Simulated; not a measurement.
# SnS2 (Berndtite-2T) under changes of volume

One of the cells (22.432 Å³/atom); the others are scaled copies at fixed shape and fractional positions:

```xyz
3
Lattice="3.6390 0.0000 0.0000 -1.8195 3.1515 0.0000 0.0000 0.0000 5.8680" Properties=species:S:1:pos:R:3 pbc="T T T"
Sn    0.0000    0.0000    0.0000
S     1.8195    1.0505    4.4010
S     0.0000    2.1010    1.4670
```

| Quantity | Value |
| --- | --- |
| Program | unnamed code |
| Functional | PBE |
| Potentials or basis | PseudoDojo stringent (PBE files) |
| Cutoff | 1388 eV |
| Density cutoff | 5551 eV |
| k mesh | 8 × 8 × 5 |
| Occupations | fermi-dirac, width 0.05 eV |
| Spin | no spin polarisation |

```csv
volume (Å³/atom),energy over the lowest point (meV/atom),pressure (GPa),gap on the mesh (eV),largest force (eV/Å)
21.086,78.23,10.9,1.59,0.939
21.535,?,?,?,?
21.983,30.64,6.3,1.50,0.465
22.432,15.79,4.4,1.46,0.257
22.880,6.07,2.6,1.41,0.065
23.329,0.97,1.1,1.37,0.112
23.778,0.00,-0.3,1.33,0.275
```

Problem. What does the run at 21.535 Å³/atom give?

Solution. Energy over the lowest point 51.24 meV/atom; pressure 8.5 GPa; gap on the mesh 1.55 eV; largest force 0.692 eV/Å.

Worked out: A Birch-Murnaghan fit of order 3 (a polynomial in V^(-2/3)) to the other rows has its minimum at 23.66 Å³/atom with B0 = V·E''(V) = 72 GPa and B' = 4.7 at fixed shape and positions, which overstates the stiffness. It gives 51.21 meV/atom at 21.535 Å³/atom, against the run's 51.24, and -dE/dV = 8.5 GPa, against 8.5. A straight line through the other rows of the gap, of slope -2.18 eV per unit of ln V, gives 1.54 eV, against the run's 1.55.

Energies are extrapolated to zero smearing.

Caveats: odd divisions of the mesh miss points on the zone boundary, where band edges often lie, so the gap on the mesh can be too wide; spin-orbit coupling is left out, which moves the levels of the heavy elements; this functional lacks dispersion, which binds the layers, so the pressure and a relaxed spacing across them are unreliable.

A mesh can miss the band edges.

Cost: 7 timed runs behind this (PBE single point; inputs of 3 atoms) took 3.2 to 6 s of wall time each (median 4.3 s), on 2 threads of Intel Xeon 6975P-C (Granite Rapids). Launch command: `dft run input.yaml --threads 2 --pin off --max-ram 5120MiB --backend cpu --events-out ev --progress --plain --runs-dir out`. The hosts were shared with other jobs. The program was a development build.
